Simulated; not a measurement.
The system is ZnCdSe2.

```xyz
4
Lattice="4.1505 0.0000 0.0000 0.0000 4.1505 0.0000 0.0000 0.0000 5.9620" Properties=species:S:1:pos:R:3 pbc="T T T"
Cd    0.0000    0.0000    0.0000
Se    2.0752    0.0000    1.6331
Se    0.0000    2.0752    4.3289
Zn    2.0752    2.0752    2.9810
```

The cell comes from a database or a generator and needn't be the stable form of this composition.

Base run:

| Quantity | Value |
| --- | --- |
| Program | unnamed code |
| Functional | HSE06 form with a typed share of exact exchange |
| Potentials or basis | built-in PAW |
| Cutoff | 420 eV (not typed: the program's choice for these potentials) |
| k mesh | 4 × 4 × 3 |
| Occupations | fermi-dirac, width 0.05 eV |
| Spin | no spin polarisation |

Its results: band gap on the k mesh 2.04 eV, direct; pressure 0.4 GPa; largest force 0.110 eV/Å.

After a change of settings the same cell gave: band gap on the k mesh 1.82 eV, direct; pressure 0.6 GPa; largest force 0.097 eV/Å. Which change was it?
A. share of exact exchange from 0.3 to 0.25
B. share of exact exchange from 0.3 to 0.5
C. share of exact exchange from 0.3 to 0.4

A.

Caveats: odd divisions of the mesh miss points on the zone boundary, where band edges often lie, so the gap on the mesh can be too wide; the PAW data sets come from PBE, with cores solved anew for the run's functional, which leaves a small shift of forces and pressure; the thresholds are loose for stress.

Timing: 4 timed runs behind this (inputs of 4 atoms) took 62 to 86 s of wall time each, on 2 threads of Intel Xeon at 2.7 GHz. Launch command: `dft run input.yaml --threads 2 --pin off --max-ram 5632MiB --backend cpu --events-out ev --progress --plain --runs-dir out`. The hosts were shared, and the program was a development build.
